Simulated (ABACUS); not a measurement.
Runs of ABACUS 3.10.1 on NbRu. It takes space group Pm-3m (No. 221, cubic). Conventional cell: a = 3.184 Å, b = 3.184 Å, c = 3.184 Å, α = 90.00°, β = 90.00°, γ = 90.00°. Ru (site symmetry m-3m) has 8 Nb at 2.76 Å as nearest neighbours. Around Nb (site symmetry m-3m) lie 8 Ru at 2.76 Å. 

```tsv
task	potentials or basis	cell	cutoff (eV)	SCF threshold on the density	eigensolver	gap on the mesh (eV)	pressure (GPa)	largest force (eV/Å)
single point	PseudoDojo NC SR 0.4.1 PBE standard, plane waves	atoms moved at random, drawn with an rms of 0.05 Å	1143	1e-08	dav	none	-1.6	0.09
single point	PseudoDojo NC SR 0.4.1 PBE standard, DZP LCAO (the cutoffs set its grid)	as given	1361	1e-07	genelpa	none	-1.2	-
single point	PseudoDojo NC SR 0.4.1 PBE standard, DZP LCAO (the cutoffs set its grid)	atoms moved at random, drawn with an rms of 0.05 Å	1361	1e-07	genelpa	none	-1.1	0.09
single point	PseudoDojo NC SR 0.4.1 PBE standard, plane waves	as given	1143	1e-08	dav	none	(a)	-
```

Alike in all rows: level PBE; no spin polarisation; k mesh 8 × 8 × 8; smearing fermi-dirac 0.05 eV.

**Question.** Fill in the values left out.

**Answer.** (a) -1.7.

Caveats: the atomic orbitals were generated for these runs and aren't a published set (some runs); the basis of atomic orbitals isn't converged, which shifts pressures, moduli and gaps (some runs).

A k mesh can miss the band edges, and the runs leave out spin-orbit coupling on Nb, Ru.

A gap of «none» marks a metal or a gap under the smearing width.

Cost: 4 timed runs behind this (PBE single point; inputs of 2 atoms) took 4 to 52 s of wall time each, on 4 MPI ranks of Intel Xeon 6975P-C (Granite Rapids) or Intel Xeon Platinum 8375C (Ice Lake). Launch command: `OMP_NUM_THREADS=1 mpirun -np 4 abacus > log`. The hosts were shared with other jobs, which can slow a run.
